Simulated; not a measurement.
CdSnF6: the relaxed cell by functional

The starting cell is an entry of the Crystallography Open Database (1972):

```yaml
crystal:
  lattice:
    - [2.68500, 1.55019, 4.82333]
    - [-2.68500, 1.55019, 4.82333]
    - [0.00000, -3.10037, 4.82333]
  atoms:
    - { symbol: Cd, position: [0.50000, 0.50000, 0.50000] }
    - { symbol: Sn, position: [0.00000, 0.00000, 0.00000] }
    - { symbol: F, position: [0.42100, 0.80900, 0.01900] }
    - { symbol: F, position: [0.01900, 0.42100, 0.80900] }
    - { symbol: F, position: [0.80900, 0.01900, 0.42100] }
    - { symbol: F, position: [0.57900, 0.19100, 0.98100] }
    - { symbol: F, position: [0.98100, 0.57900, 0.19100] }
    - { symbol: F, position: [0.19100, 0.98100, 0.57900] }
```

Atoms and cell were relaxed at zero pressure with plane-wave PAW DFT (one set of PAW datasets, made under PBE, for all functionals; 420 eV; 4×4×4 Γ-centred mesh, fermi-dirac occupations of width 0.020 eV; no spin polarisation, no spin-orbit coupling, no dispersion correction), keeping the symmetry (R-3, No. 148).

Problem. How do the functionals compare with each other and with the entry?

Solution. The relaxed conventional cells:

```csv
functional,a (Å),c (Å),volume (Å³/atom),formation energy (eV/atom)
LDA,5.088,14.715,13.75,-2.544
PBEsol,5.429,14.673,15.60,-2.377
PBE,5.641,14.765,16.96,-2.381
the entry,5.370,14.470,15.06,–
```

LDA gives the smallest volume and PBE the largest, 23.3 % more, the usual order, since LDA overbinds and PBE's gradient terms loosen the lattice. Against the entry's volume: LDA -8.7 %, PBEsol +3.6 %, PBE +12.6 %. No verdict is drawn from this: no functional comes within 3 %, so the entry may be off as well as the functionals. The axis a stretches most from LDA to PBE (10.9 %), so it is the softest direction. The formation energies span 0.17 eV an atom, lowest under LDA.

Caveats: each relaxation keeps the start's symmetry, so a distorted cell may lie lower; computed cells are at 0 K with fixed nuclei, while the entry holds thermal expansion, often some tenths of a per cent in volume and more in soft crystals; formation energies are at zero smearing against the elements' usual phases under the same functional, gases as free molecules, uncorrected.

Cost: 4 timed runs behind this (inputs of 8 atoms) needed 33 to 48 s of wall time each, on 2 threads of Arm Neoverse V1. Launch command: `dft run input.yaml --threads 2 --pin off --max-ram 5632MiB --backend cpu --events-out ev --progress --plain --runs-dir out`. The hosts were shared, so the times are rough. The program was a development build.
